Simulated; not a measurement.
# Mg3Ti (Imm2): convergence with k mesh

Aim: find how far k mesh must go before the results for Mg3Ti settle, at PBE. This setting moves, with any that are tied to it; all else stays.

All numbers are computed with an electronic-structure code; they aren't measurements. Logs are shortened: lines on timing, memory, paths and dates and some standing lists are left out, and cuts for length are marked.

**1. The structure**

Symmetry: Imm2, No. 44, orthorhombic system. The conventional cell has a = 3.070 Å, b = 10.182 Å, c = 5.422 Å, α = 90.00°, β = 90.00°, γ = 90.00°. Around Ti (site symmetry mm2) lie 2 Ti at 3.07 Å and 10 Mg at 3.10 to 3.12 Å. Around Mg (site symmetry m) lie 9 Mg at 3.07 to 3.12 Å and 3 Ti at 3.10 to 3.12 Å. Mg (site symmetry mm2) has 8 Mg at 3.07 to 3.12 Å and 4 Ti at 3.11 to 3.12 Å as nearest neighbours.

The cell comes from a database or a generator and needn't be the stable form of this composition.

**2. With k mesh 3 × 3 × 3**

The input, input.yaml:

```yaml
crystal:
  lattice:
    - [-1.534823, 5.091084, 2.71122]
    - [1.534823, -5.091084, 2.71122]
    - [1.534823, 5.091084, -2.71122]
  atoms:
    - { symbol: Ti, position: [0.333327, 0.333327, 0.0] }
    - { symbol: Mg, position: [0.250751, 0.0003805, 0.2503705] }
    - { symbol: Mg, position: [0.75001, 0.0003805, 0.7496295] }
    - { symbol: Mg, position: [0.832579, 0.332579, 0.5] }
hamiltonian:
  xc: pbe
  pseudopotentials: { kind: paw }
kpoints:
  mp_grid: { grid: [3, 3, 3] }
scf:
  occupations: { method: cold, width: 0.05 }
output:
  forces: true
  stress: true
  eigenvalues: true
```

Potentials or basis: built-in PAW.

Run with:

```sh
$ dft run input.yaml --threads 2 --pin off --max-ram 5632MiB --backend cpu --events-out ev --progress --plain --runs-dir out
```

Standard output:

```text
Warning: RAYON_NUM_THREADS=2 ignored (pool sized by the plan → 2); use --threads N
basis.fft_grid_basis auto: the FFT boxes are laid along the combinations [[1, 1, 0], [0, 1, 1], [0, 0, 1]] of the cell's own vectors, 5.422, 3.070 and 5.969 Å long. The dense box has 40×24×40 points. Along the cell's own vectors, as sized, it would have 40×40×40, 1.67 times as many. Of the 4 symmetry operations that the crystal satisfies within crystal.symmetry.tolerance (time reversal apart; of a slab, those that keep its plane) the dense box along the cell's own vectors carries 4, and the one as laid loses 2 of those. basis.fft_grid_basis: typed keeps the cell's own vectors: state it where this run's energies or levels are differenced outside the engine with another run's, or held beside a run that keeps those vectors.
Engine: dft, x86_64-unknown-linux-gnu
Pseudopotentials: kind: paw
Pseudopotential: Ti, paw, valence charge 12, recommended cutoff 420 eV (normal), Ti.paw
Pseudopotential: Mg, paw, valence charge 10, recommended cutoff 420 eV (normal), Mg.paw
Functional definition: PBE
  parameter kappa = 0.804
  parameter beta = 0.06672455060314922
  exchange = pbe_x(kappa = kappa, mu = beta*pi^2/3)
  correlation = pbe_c(beta = beta)
Crystal: 4 atoms, lattice volume = 84.741 Å³
Basis set: ecut = 420 eV, 1641 PW (Γ), FFT grids on a1+a2, a2+a3, a3, exchange–correlation on 80×48×80 points (8 copies of the dense FFT grid, shifted against one another)
Bands: 26, of which v1, the nominal top of the filled ones, is band 21 counted from 1 (20 counted from 0)
Symmetry: 4 space group operations
Space group: Imm2 (ITA 44), of the structure as read, at distance tolerance 4.4e-5 Å
k-points: 8 of 27 (time reversal used)
Non-local potential: Ti, projectors of the file, l = 0: 3, l = 1: 2, l = 2: 3, l = 3: 1
Non-local potential: Mg, projectors of the file, l = 0: 3, l = 1: 2, l = 2: 1
PAW form: soft (Blöchl's): semilocal exchange-correlation on the pseudo side does not see the compensation charge
PAW one-centre angular grid: Ti, 590 points (default); XC on 64 Gauss nodes
PAW one-centre angular grid: Mg, 110 points (default); XC on 64 Gauss nodes
Initial density: superposition of atomic densities (neutral atoms: chi_scale 0, normalization atom), corrected by the library's trained network
Initial wavefunctions: pseudopotential atomic-orbital guess
Functional: x = pbe(κ = 0.804, μ = 0.2195149727645171), c = pbe(β = 0.06672455060314922)
SCF iter   1: F=—  HF=-8270.203439 eV  |F-HF|=—  |Δ(HF+E_count)|=         —  Δρ=7.80e-3  dr2=7.87e-2  ethr=1.77e-3  ⟨swp⟩=5.9  Hψ=860  notcnv=0
preconditioner: auto → Kerker (q_TF=auto, 2.427 Å⁻¹)  [metal: Δε(μ)=0.027 eV  Ē_g=3.493 eV  σ=0.050 eV  W_gap=0.30  n_scr=20 (ndim 8)  ℏωp=12.8 eV  f_vac=0.000  D(μ)=12.53/eV (n_scr^D=190)]
SCF iter   2: F=—  HF=-8270.194925 eV  |F-HF|=—  |Δ(HF+E_count)|=   8.51e-3  S|Δr|=    0.00e0  Δρ=3.11e-3  dr2=1.47e-2  ethr=1.87e-4  ⟨swp⟩=2.0  Hψ=319  notcnv=0  defer=2
SCF iter   3: F=—  HF=-8270.192841 eV  |F-HF|=—  |Δ(HF+E_count)|=   2.08e-3  S|Δr|=    0.00e0  Δρ=1.22e-3  dr2=2.90e-3  ethr=3.50e-5  ⟨swp⟩=1.8  Hψ=215  notcnv=0  defer=2
SCF iter   4: F=—  HF=-8270.192397 eV  |F-HF|=—  |Δ(HF+E_count)|=   4.44e-4  S|Δr|=    0.00e0  Δρ=5.86e-4  dr2=3.39e-4  ethr=6.90e-6  ⟨swp⟩=2.0  Hψ=239  notcnv=0  defer=2
SCF iter   5: F=—  HF=-8270.192336 eV  |F-HF|=—  |Δ(HF+E_count)|=   6.06e-5  S|Δr|=    0.00e0  Δρ=1.59e-4  dr2=4.58e-5  ethr=8.08e-7  ⟨swp⟩=2.0  Hψ=244  notcnv=0  defer=2
SCF iter   6: F=—  HF=-8270.192329 eV  |F-HF|=—  |Δ(HF+E_count)|=   7.19e-6  S|Δr|=    0.00e0  Δρ=3.45e-5  dr2=1.41e-6  ethr=1.09e-7  ⟨swp⟩=2.0  Hψ=268  notcnv=0  defer=2
SCF iter   7: F=—  HF=-8270.192329 eV  |F-HF|=—  |Δ(HF+E_count)|=   1.94e-7  S|Δr|=    0.00e0  Δρ=1.73e-5  dr2=2.36e-7  ethr=3.36e-9  ⟨swp⟩=2.0  Hψ=272  notcnv=0  defer=2
SCF iter   8: F=-8270.192329 eV  HF=-8270.192329 eV  |F-HF|=5.62e-9  |Δ(HF+E_count)|=   5.43e-8  S|Δr|=    0.00e0  Δρ=3.30e-6  dr2=1.09e-8  ethr=2.38e-10  ⟨swp⟩=5.8  Hψ=690  notcnv=0
SCF 1 converged in 8 iterations: F = -8270.192329 eV  dr2 = 1.09e-8
SCF converged after 8 iterations
Stability not checked: this state was not tested for a lower state beside it, because cold or Methfessel-Paxton smearing, or corrected tetrahedra, fill the levels in a way that the test cannot read (fill_not_monotonic; see scf.lower_state_search)
Free energy (F): -8270.192329 eV
Harris-Foulkes:  -8270.192329 eV  (|F-HF|=5.62e-9)
Internal energy: -8270.186317 eV  (E = F + TS)
E sigma→0 (E₀):  -8270.190325 eV
Entropy (-TS):   -0.006011 eV (-1.503 meV/atom)
Fermi energy:    7.225949 eV
--- Per-component energies (eV) ---
  E_band       = -1245.491659
  E_kinetic    = 495.284653
  E_local      = -5712.113914  (includes V_loc(G=0)·N_el)
  E_nonlocal   = 296.641085
  E_hartree    = 2079.825778
  E_xc         = -181.946024
  E_vxc        = -230.842950  (∫ρ·V_xc dr)
  E_paw        = -1924.556515  (= ΣΔE_a)
  E_vpaw       = -254.109546  (= ΣTr[D̂ρ^β])
  E_aug_tail   = 0.000113  (compensation charges beyond the density's cutoff)
  E_ewald      = -3323.321493
  E_smearing   = -0.006011  (= −TS)
  E_closure    = -0.000000  (closes the sum)
  Σ components = -8270.192329   (vs F -8270.192329, Δ=0.00e0)
--- Forces (eV/Å), atoms counted from 1 ---
  atom   1  Ti     0.00000000     0.00000000    -0.04996851
  atom   2  Mg     0.00000000     0.10016486     0.08345695
  atom   3  Mg     0.00000000    -0.10016486     0.08345695
  atom   4  Mg     0.00000000     0.00000000    -0.11693446
  max |Σ_I F_I| component: 1.09e-5 eV/Å
--- Stress (GPa, compression-positive) ---
       -5.448431       0.000000       0.000000
        0.000000       1.053574       0.000000
        0.000000       0.000000       2.214339
  P = ⅓ Tr σ = -0.7268 GPa (-7.268 kbar)
--- Band table (eV; the first three rows and the last of 8) ---
  k-point 0: bands = ["-68.4298", "-68.4271", "-68.1114", "-49.7221", "-35.2159", "-35.1880", "-35.1864", "-35.1788", "-35.1550", "-35.1453", "-34.8934", "-34.8579", "-34.8292", "-26.0170", "-25.9896", "-25.8241", "0.4384", "5.4325", "5.7874", "5.8741", "6.2760", "6.5757", "6.9655", "9.0311", "9.0456", "9.1568"]
  k-point 1: bands = ["-68.4279", "-68.4265", "-68.1102", "-49.7067", "-35.2065", "-35.2042", "-35.2003", "-35.1925", "-35.1508", "-35.1462", "-34.8921", "-34.8775", "-34.8273", "-26.0009", "-25.9781", "-25.9735", "2.3712", "5.6540", "6.4926", "6.6847", "7.2272", "7.3626", "7.9257", "8.1919", "9.3324", "10.0219"]
  k-point 2: bands = ["-68.4275", "-68.4268", "-68.1102", "-49.7067", "-35.2105", "-35.2062", "-35.1959", "-35.1912", "-35.1495", "-35.1472", "-34.8921", "-34.8776", "-34.8273", "-26.0011", "-25.9780", "-25.9735", "2.7541", "5.2572", "5.7879", "6.6843", "7.1584", "7.6071", "8.0074", "8.0859", "9.2357", "9.7558"]
  k-point 7: bands = ["-68.4279", "-68.4265", "-68.1102", "-49.7067", "-35.2064", "-35.2041", "-35.2004", "-35.1924", "-35.1507", "-35.1460", "-34.8925", "-34.8775", "-34.8274", "-26.0010", "-25.9781", "-25.9737", "3.3307", "3.8731", "6.2519", "6.5687", "6.7339", "7.7172", "7.8165", "8.7301", "9.0995", "9.7920"]
```

It took 0.44 s on 2 threads of AMD EPYC 9R45 (Zen 5), shared host; peak memory 0.39 GiB.

Results:

```
Free energy            : -8270.1923 eV
Pressure               : -0.7 GPa
Largest force          : 0.130 eV/Å
Band gap on the k mesh : none (metal or under the smearing width)
```

**3. With k mesh 4 × 4 × 4**

input.yaml: that of step 2 with these lines changed.

```diff
@@ -14,3 +14,3 @@
 kpoints:
-  mp_grid: { grid: [3, 3, 3] }
+  mp_grid: { grid: [4, 4, 4] }
 scf:
```

Potentials or basis: built-in PAW.

Run with:

```sh
$ dft run input.yaml --threads 2 --pin off --max-ram 5632MiB --backend cpu --events-out ev --progress --plain --runs-dir out
```

Wall time 0.7 s (2 threads of AMD EPYC 9R45 (Zen 5), shared host); peak memory 0.41 GiB.

Results:

```yaml
Free_energy: -8270.3963 eV
Pressure: -0.7 GPa
Largest_force: 0.104 eV/Å
Band_gap_on_the_k_mesh: none (metal or under the smearing width)
```

**4. With k mesh 5 × 5 × 5**

input.yaml: that of step 3 with these lines changed.

```diff
@@ -14,3 +14,3 @@
 kpoints:
-  mp_grid: { grid: [4, 4, 4] }
+  mp_grid: { grid: [5, 5, 5] }
 scf:
```

Run with:

```sh
$ dft run input.yaml --threads 2 --pin off --max-ram 5632MiB --backend cpu --events-out ev --progress --plain --runs-dir out
```

Run time: 0.9 s. Hardware: 2 threads of AMD EPYC 9R45 (Zen 5), shared host; peak memory 0.45 GiB.

What came out:

```
Free energy            : -8270.3083 eV
Pressure               : -0.6 GPa
Largest force          : 0.088 eV/Å
Band gap on the k mesh : none (metal or under the smearing width)
```

**5. With k mesh 6 × 6 × 6**

input.yaml: that of step 4 with these lines changed.

```diff
@@ -14,3 +14,3 @@
 kpoints:
-  mp_grid: { grid: [5, 5, 5] }
+  mp_grid: { grid: [6, 6, 6] }
 scf:
```

Run with:

```sh
$ dft run input.yaml --threads 2 --pin off --max-ram 5632MiB --backend cpu --events-out ev --progress --plain --runs-dir out
```

Run time: 1.5 s. Hardware: 2 threads of AMD EPYC 9R45 (Zen 5), shared host; peak memory 0.47 GiB.

What came out:

```
Free energy            : -8270.3081 eV
Pressure               : -0.6 GPa
Largest force          : 0.108 eV/Å
Band gap on the k mesh : none (metal or under the smearing width)
```

**6. With k mesh 7 × 7 × 7**

input.yaml: that of step 5 with these lines changed.

```diff
@@ -14,3 +14,3 @@
 kpoints:
-  mp_grid: { grid: [6, 6, 6] }
+  mp_grid: { grid: [7, 7, 7] }
 scf:
```

Potentials or basis: built-in PAW.

Run with:

```sh
$ dft run input.yaml --threads 2 --pin off --max-ram 5632MiB --backend cpu --events-out ev --progress --plain --runs-dir out
```

Run time: 1.9 s. Hardware: 2 threads of AMD EPYC 9R45 (Zen 5), shared host; peak memory 0.5 GiB.

Results (log left out):

```
Free energy            : -8270.3301 eV
Pressure               : -0.7 GPa
Largest force          : 0.102 eV/Å
Band gap on the k mesh : none (metal or under the smearing width)
```

**7. With k mesh 9 × 9 × 9**

input.yaml: that of step 6 with these lines changed.

```diff
@@ -14,3 +14,3 @@
 kpoints:
-  mp_grid: { grid: [7, 7, 7] }
+  mp_grid: { grid: [9, 9, 9] }
 scf:
```

Run with:

```sh
$ dft run input.yaml --threads 2 --pin off --max-ram 5632MiB --backend cpu --events-out ev --progress --plain --runs-dir out
```

It took 3.2 s on 2 threads of AMD EPYC 9R45 (Zen 5), shared host; peak memory 0.59 GiB.

Results (log left out):

```
Free energy            : -8270.3235 eV
Pressure               : -0.7 GPa
Largest force          : 0.103 eV/Å
Band gap on the k mesh : none (metal or under the smearing width)
```

**8. With k mesh 11 × 11 × 11**

input.yaml: that of step 7 with these lines changed.

```diff
@@ -14,3 +14,3 @@
 kpoints:
-  mp_grid: { grid: [9, 9, 9] }
+  mp_grid: { grid: [11, 11, 11] }
 scf:
```

Run with:

```sh
$ dft run input.yaml --threads 2 --pin off --max-ram 5632MiB --backend cpu --events-out ev --progress --plain --runs-dir out
```

It took 5.6 s on 2 threads of AMD EPYC 9R45 (Zen 5), shared host; peak memory 0.73 GiB.

The run converged. Its results:

- Free energy: -8270.3263 eV
- Pressure: -0.6 GPa
- Largest force: 0.097 eV/Å
- Band gap on the k mesh: none (metal or under the smearing width)

**9. With k mesh 14 × 14 × 14**

input.yaml: that of step 8 with these lines changed.

```diff
@@ -14,3 +14,3 @@
 kpoints:
-  mp_grid: { grid: [11, 11, 11] }
+  mp_grid: { grid: [14, 14, 14] }
 scf:
```

Potentials or basis: built-in PAW.

Run with:

```sh
$ dft run input.yaml --threads 2 --pin off --max-ram 5632MiB --backend cpu --events-out ev --progress --plain --runs-dir out
```

Wall time 11 s (2 threads of AMD EPYC 9R45 (Zen 5), shared host); peak memory 1 GiB.

Results (log left out):

- Free energy: -8270.3253 eV
- Pressure: -0.6 GPa
- Largest force: 0.100 eV/Å
- Band gap on the k mesh: none (metal or under the smearing width)

**10. With k mesh 16 × 16 × 16**

input.yaml: that of step 9 with these lines changed.

```diff
@@ -14,3 +14,3 @@
 kpoints:
-  mp_grid: { grid: [14, 14, 14] }
+  mp_grid: { grid: [16, 16, 16] }
 scf:
```

Run with:

```sh
$ dft run input.yaml --threads 2 --pin off --max-ram 5632MiB --backend cpu --events-out ev --progress --plain --runs-dir out
```

Run time: 15 s. Hardware: 2 threads of AMD EPYC 9R45 (Zen 5), shared host; peak memory 1.3 GiB.

It converged, with:

| Property | Result |
| --- | --- |
| Free energy | -8270.3271 eV |
| Pressure | -0.6 GPa |
| Largest force | 0.096 eV/Å |
| Band gap on the k mesh | none (metal or under the smearing width) |

**11. Result**

```tsv
k mesh	energy less the tightest run, at zero smearing (meV/atom)	pressure (GPa)	largest force (eV/Å)	SCF cycles	CPU time (s)	peak memory (GiB)
3 × 3 × 3	34.20	-0.73	0.130	8	0.75	0.39
4 × 4 × 4	-17.18	-0.66	0.104	8	1.3	0.41
5 × 5 × 5	4.34	-0.58	0.088	7	1.7	0.45
6 × 6 × 6	4.97	-0.61	0.108	8	2.9	0.47
7 × 7 × 7	-0.82	-0.65	0.102	7	3.7	0.5
9 × 9 × 9	0.89	-0.65	0.103	7	6.3	0.59
11 × 11 × 11	0.20	-0.64	0.097	7	11	0.73
14 × 14 × 14	0.48	-0.64	0.100	7	21	1
16 × 16 × 16	0.00	-0.64	0.096	7	30	1.3
```

Against the tightest run, the energy stays within 1 meV/atom from 7 × 7 × 7 on; the pressure stays within 0.1 GPa from 3 × 3 × 3 on; the largest force stays within 0.005 eV/Å from 11 × 11 × 11 on. Meshes of other sizes hit other points, so gaps and Fermi surfaces needn't settle smoothly. The tightest run that finished is the yardstick and may itself not be fully converged.
